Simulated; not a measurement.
## Polymorphs of Ti2Sb

Computed with DFT PBE, scalar-relativistic, plane waves, PAW. Settings: cutoff 420 eV, Γ-centred meshes no coarser than 0.19 Å⁻¹ for metals and 0.3 Å⁻¹ for insulators (2π included), Gaussian smearing.

These are static lattice energies at zero pressure. Larger cells and other orderings weren't all tried, so the list isn't exhaustive. For metals, differences of a few meV/atom aren't resolved. Spin–orbit coupling is left out. No run is spin-polarised.

| # | started from | space group | atoms | V (Å³/atom) | ΔE (meV/atom) | gap on mesh (eV) |
| --- | --- | --- | --- | --- | --- | --- |
| 1 | database cell | I4/mmm (No. 139) | 6 | 19.0 | 0 | 0.00 |
| 2 | a random cell | P4/nmm (No. 129) | 6 | 18.9 | 10 | 0.00 |
| 3 | sites of a reported Ti2Pd cell | I4/mmm (No. 139) | 3 | 18.4 | 43 | 0.00 |

The lowest structure: Space group I4/mmm (No. 139), tetragonal, a = 3.926 Å, c = 14.809 Å. Around Ti on Wyckoff site e (2 atoms of the primitive cell) lie 5 Sb at 2.79–2.82 Å; Ti on Wyckoff site c (2 atoms of the primitive cell) has 4 Ti at 2.78 Å, 4 Sb at 2.85 Å and 4 Ti at 3.21 Å; around Sb lie 9 Ti at 2.79–2.85 Å. Its energy against the elements is -0.47 eV/atom. The zero of energy is the lowest elemental structures computed at the same level; no fitted shifts are applied.

```xyz
6
Lattice="-1.9628 1.9628 7.4046 1.9628 -1.9628 7.4046 1.9628 1.9628 -7.4046" Properties=species:S:1:pos:R:3 pbc="T T T"
Ti    0.0000    0.0000    2.5444
Ti    0.0000    0.0000   12.2648
Ti    0.0000    1.9628    0.0000
Ti    1.9628    0.0000    0.0000
Sb    0.0000    0.0000    5.3355
Sb    0.0000    0.0000    9.4737
```

The second: Space group P4/nmm (No. 129), tetragonal, a = 3.867 Å, c = 7.597 Å. Ti on Wyckoff site a (2 atoms of the primitive cell) has 4 Ti at 2.73 Å and 4 Sb at 2.83 Å; Ti on Wyckoff site c (2 atoms of the primitive cell) has 5 Sb at 2.78–2.82 Å; around Sb lie 9 Ti at 2.78–2.83 Å.

Timing: 7 of the runs behind this (inputs of 2 to 6 atoms) took 5.6 s to 9.2 min of wall time each (median 50 s), on 1 to 4 threads of various Arm Neoverse and Intel Xeon processors (where recorded). Launch command of the longest: `dft run input.yaml --threads 1 --pin off --max-ram 2560MiB --backend cpu --events-out ev --progress --plain --runs-dir out`. Some hosts were shared, and the program was a development build.
